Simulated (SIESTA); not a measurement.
P2Ru:

```
CELL_PARAMETERS angstrom
5.11690 0.00000 0.00000
0.00000 5.89150 0.00000
0.00000 0.00000 2.87090
ATOMIC_POSITIONS crystal
Ru 0.50000 0.50000 0.50000
Ru 0.00000 0.00000 0.00000
P 0.33830 0.87270 0.50000
P 0.66170 0.12730 0.50000
P 0.83830 0.62730 0.00000
P 0.16170 0.37270 0.00000
```

Program: SIESTA 5.4.2. Alike in all runs: task band structure; no spin polarisation; cell as given; k mesh 5 × 5 × 9; smearing fermi-dirac 0.05 eV; grid cutoff 800 Ry; energy shift 0.003 Ry.

Task: Order these runs on this cell by their pressure, lowest first.
A. level AM05; potentials or basis PseudoDojo 0.4 standard (PBEsol files), DZP (energy shift 0.003 Ry; two zetas on semicore shells)
B. level vdW-DF-cx; potentials or basis PseudoDojo 0.4 standard (PBE files), DZP (energy shift 0.003 Ry; two zetas on semicore shells)
C. level LDA; potentials or basis PseudoDojo 0.4 standard (LDA files), DZP (energy shift 0.003 Ry; two zetas on semicore shells)
D. level BLYP; potentials or basis PseudoDojo 0.4 standard (PBE files), DZP (energy shift 0.003 Ry; two zetas on semicore shells)

Result: C (-2.1 GPa), A (-0.3 GPa), B (4.3 GPa), D (17.8 GPa).

Caveats: the basis of atomic orbitals isn't converged, which shifts pressures, moduli and gaps; the potentials were made for another functional, which shifts forces and pressure (some runs).

Wall time of the runs with 6 atoms in the input: BLYP band structure, 7.2 min; AM05 band structure, 7.6 min; LDA band structure, 7.9 min; vdW-DF-cx band structure, 12 min. They ran on one thread of Intel Xeon at 2.5 GHz (Skylake/Cascade Lake). Launch command of the longest: `siesta P2Ru.fdf > P2Ru.out 2>&1`. Each time covers all that its run computed. The hosts were shared with other jobs, which can slow a run.
